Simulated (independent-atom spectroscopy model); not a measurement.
Ba₂CdAs₂: microprobe k-ratios

Material: Ba₂CdAs₂, density 5.542 g/cm³ (from a cell in the Crystallography Open Database). k-ratios are calculated against notional pure-element standards by Monte Carlo with 8000 tracks; absorption is included, secondary fluorescence is not, and H to Be give no line.

Beam 10 keV at normal incidence, take-off angle 40°.

| line | mass share (%) | k-ratio | k / mass fraction | escaping fraction | mean depth (nm) |
| --- | --- | --- | --- | --- | --- |
| Ba Lα | 51.2 | 0.473 | 0.92 | 0.95 | 120 |
| Cd Lα | 20.9 | 0.205 | 0.98 | 0.91 | 140 |
| As Lα | 27.9 | 0.205 | 0.73 | 0.58 | 170 |

Run: 0.51 s of CPU time on 1 thread of Intel(R) Xeon(R) Processor @ 2.60GHz (shared host), peak memory 0.87 GiB. The time includes the standards where they had not yet been cached.
